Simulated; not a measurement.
## Co2Ge under strain

Computed with an electronic-structure code, DFT PBEsol, scalar-relativistic, plane waves, PAW. Run with 420 eV cutoff, 12×12×8 k-mesh, Gaussian smearing of 0.10 eV, no spin polarisation.

Starting point, cell and atoms relaxed:

```
CELL_PARAMETERS angstrom
3.94742 0.00000 0.00000
-1.97371 3.41856 0.00000
0.00000 0.00000 4.93151
ATOMIC_POSITIONS crystal
Co 0.66667 0.33333 0.25000
Co 0.00000 0.00000 0.50000
Co 0.00000 0.00000 0.00000
Co 0.33333 0.66667 0.75000
Ge 0.33333 0.66667 0.25000
Ge 0.66667 0.33333 0.75000
```

Deformation: biaxial strain in the a-b plane, with the length and tilt of c and the atoms relaxed, all within the symmetry that the strain leaves. Energies are extrapolated to zero smearing.

| strain (%) | ΔE (meV/atom) | a (Å) | b (Å) | c (Å) |
| --- | --- | --- | --- | --- |
| -3.0 | 38.4 | 3.829 | 3.829 | 5.020 |
| -2.0 | 16.6 | 3.868 | 3.868 | 4.988 |
| -1.0 | 4.0 | 3.908 | 3.908 | 4.959 |
| +0.0 | 0.0 | 3.947 | 3.947 | 4.932 |
| +1.0 | 3.8 | 3.987 | 3.987 | 4.906 |
| +2.0 | 14.8 | 4.026 | 4.026 | 4.882 |
| +3.0 | 32.1 | 4.066 | 4.066 | 4.859 |

**Question.** What stiffness (1/V) d²E/dε² at zero strain does a cubic fit over all points give?

**Answer.** A cubic fit gives (1/V) d²E/dε² = 1132 GPa at zero strain (twice the biaxial modulus).

**Question.** How does the free axis c answer a small strain?

**Answer.** Between the innermost points its strain is -0.53 times the applied one.

Wall times with 6 atoms in the input, where recorded: PBEsol single point, 13 s; PBEsol cell relaxation (6 runs), 25 to 77 s each. They ran on one thread of Intel Xeon 6975P-C (Granite Rapids). The times give a sense of scale, and aren't a controlled comparison. The hosts were shared, so the times are rough. The program was a development build.
